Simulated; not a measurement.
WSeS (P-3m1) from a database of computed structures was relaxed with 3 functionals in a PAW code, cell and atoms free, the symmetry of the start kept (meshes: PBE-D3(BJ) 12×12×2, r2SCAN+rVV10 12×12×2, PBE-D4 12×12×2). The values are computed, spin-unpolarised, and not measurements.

The PBE-D4 result:
```
CELL_PARAMETERS angstrom
3.21623 0.00000 0.00000
-1.60812 2.78534 0.00000
0.00000 0.00000 12.52338
ATOMIC_POSITIONS crystal
W 0.33333 0.66667 0.25953
W 0.66667 0.33333 0.74047
Se 0.33333 0.66667 0.87771
Se 0.66667 0.33333 0.12229
S 0.66667 0.33333 0.38263
S 0.33333 0.66667 0.61737
```

Space group P-3m1 (No. 164), trigonal; conventional cell a = 3.216 Å, c = 12.523 Å, 18.70 Å³ an atom. Around W lie 3 S at 2.41 Å and 3 Se at 2.53 Å; around Se lie 3 W at 2.53 Å; around S lie 3 W at 2.41 Å.

Task: What lattice does PBE-D3(BJ) give?

Result: a = 3.215 Å, c = 12.477 Å; the volume differs by -0.4 % from PBE-D4's. W has 3 S at 2.41 Å and 3 Se at 2.53 Å; Se has 3 W at 2.53 Å; S has 3 W at 2.41 Å.

Task: What lattice does r2SCAN+rVV10 give?

Result: a = 3.233 Å, c = 12.828 Å; the volume differs by +3.5 % from PBE-D4's. W is surrounded by 3 S at 2.41 Å and 3 Se at 2.52 Å; Se is surrounded by 3 W at 2.52 Å; S is surrounded by 3 W at 2.41 Å.

Wall-clock times with 6 atoms in the input: PBE band structure, 4.7 s; PBE-D4 relaxation, 15 s; PBE-D3(BJ) relaxation, 27 s; r2SCAN+rVV10 relaxation, 55 s. They ran on 4 threads of Arm Neoverse V2. This isn't a like-for-like benchmark. The hosts were shared, so the times are rough. The program was a development build.
